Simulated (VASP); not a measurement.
# NbC: convergence, self-consistent run

NbC, P1 (no. 1), 2 atoms in the cell. PBE; PAW potentials Nb_sv, C (PBE set). VASP 6.6.1. The atoms are moved at random off their ideal places.

Wanted: energy within 1 meV/atom; forces within 0.005 eV/Å; pressure within 0.1 GPa.

POSCAR:
```
NbC
1.0
    0.0000000000      2.2345500000      2.2345500000
    2.2345500000      0.0000000000      2.2345500000
    2.2345500000      2.2345500000      0.0000000000
Nb C
1 1
Direct
   -0.0105240000      0.0038770000      0.0053280000
    0.5005390000      0.5031870000      0.4979850000
```

## One numerical tag moved

| One numerical tag moved | Energy less reference (meV/atom) | Forces, largest deviation (eV/Å) | Pressure (GPa) | SCF iterations |
|---|---|---|---|---|
| default | 0.0 | 0.0000 | 2.91 | 13 |
| EBREAK = 1e-10 | 0.0 | 0.0000 | 2.91 | 13 |
| LMAXPAW = 0 | 0.0 | 0.0002 | 2.92 | 14 |
| DEPER = 0.6 | 0.0 | 0.0000 | 2.95 | 15 |
| NDAV = 8 | 0.0 | 0.0000 | 2.91 | 13 |
| RANDOM_GENERATOR = pcg_32 | 0.0 | 0.0001 | 2.90 | 14 |
| DEPER = 0.05 | 0.0 | 0.0000 | 2.96 | 14 |
| NDAV = 2 | 0.0 | 0.0000 | 2.91 | 13 |
| LDIAG = F | 0.0 | 0.0000 | 2.95 | 17 |

Chosen: default.

## The input

INCAR:
```
PREC = Accurate
ENCUT = 520
EDIFF = 1E-7
ISMEAR = 0
SIGMA = 0.02
LREAL = False
LASPH = True
ALGO = Normal
NELM = 100
ISIF = 2
LWAVE = False
LCHARG = False
```

KPOINTS:
```
k-points
0
Gamma
  9 9 9
```

Commands:
```
cat potpaw_PBE.64/Nb_sv/POTCAR potpaw_PBE.64/C/POTCAR > POTCAR
mpirun -np 1 vasp_std > vasp.out
```

The chosen input took VASP 6.6.1 31 s on 1 core (Intel Xeon 6975P-C (Granite Rapids)), a shared host.

## An input that fails: LMAXPAW = -1 without LASPH

It runs to its end, but against the unchanged starting input it is off by 0.7 meV/atom in the energy, 0.0002 eV/Å in the forces, 0.15 GPa in the pressure.

Changes against the starting input:
```
- LASPH = True
+ LASPH = False
+ LMAXPAW = -1
```
